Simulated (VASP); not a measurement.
RuPbO3 in VASP: convergence with k mesh

The system is RuPbO3.

```
CELL_PARAMETERS angstrom
4.00014 0.00000 0.00000
0.00000 4.00014 0.00000
0.00000 0.00000 4.00014
ATOMIC_POSITIONS crystal
Pb 0.50000 0.50000 0.50000
Ru 0.00000 0.00000 0.00000
O 0.50000 0.00000 0.00000
O 0.00000 0.50000 0.00000
O 0.00000 0.00000 0.50000
```

The cell comes from a database or a generator and needn't be the stable form of this composition.

```yaml
Program: VASP 6.6.1
Task: single point
Functional: LDA
Potentials_or_basis: VASP PAW LDA potentials, release 64 (Pb_d, Ru_pv, O_h)
Cutoff: 900 eV
k_mesh: 2 × 2 × 2
Occupations: gaussian, width 0.02 eV
Spin: no spin polarisation
```

These are the settings of the first run; the series varies k mesh, with any setting tied to it.

Hardware: 1 thread of Intel(R) Xeon(R) Platinum 8259CL CPU @ 2.50GHz (Skylake/Cascade Lake), with other jobs on the host.

| k mesh | energy less the tightest run, at zero smearing (meV/atom) | pressure (GPa) | SCF cycles | CPU time (s) | peak memory (GiB) |
| --- | --- | --- | --- | --- | --- |
| 2 × 2 × 2 | 216.50 | -7.73 | 34 | 40 | 0.21 |
| 3 × 3 × 3 | 92.54 | -14.74 | 15 | 20 | 0.2 |
| 4 × 4 × 4 | -6.24 | -14.09 | 15 | 46 | 0.22 |
| 5 × 5 × 5 | 10.71 | -14.66 | 16 | 44 | 0.22 |
| 6 × 6 × 6 | -4.71 | -14.53 | 14 | 80 | 0.25 |
| 8 × 8 × 8 | -2.63 | -14.83 | 14 | 140 | 0.29 |
| 9 × 9 × 9 | 2.27 | -14.83 | 14 | 130 | 0.29 |
| 11 × 11 × 11 | 0.00 | -15.05 | 14 | 220 | 0.35 |

Not settled before the last step: the energy (to 1 meV/atom), the pressure (to 0.1 GPa). Meshes of other sizes hit other points, so gaps and Fermi surfaces needn't settle smoothly. The tightest run that finished is the yardstick and may itself not be fully converged.

Caveat, for the tightest run too: the cutoff is under 1.25 times the usual one of these potentials, so pressure, stress and relaxed cells hold a basis-set (Pulay) error; so large a pressure means that the cell lies far from this level's equilibrium, or that cutoff or potentials fall short. Spin-orbit coupling is left out, which matters for the levels of Pb.
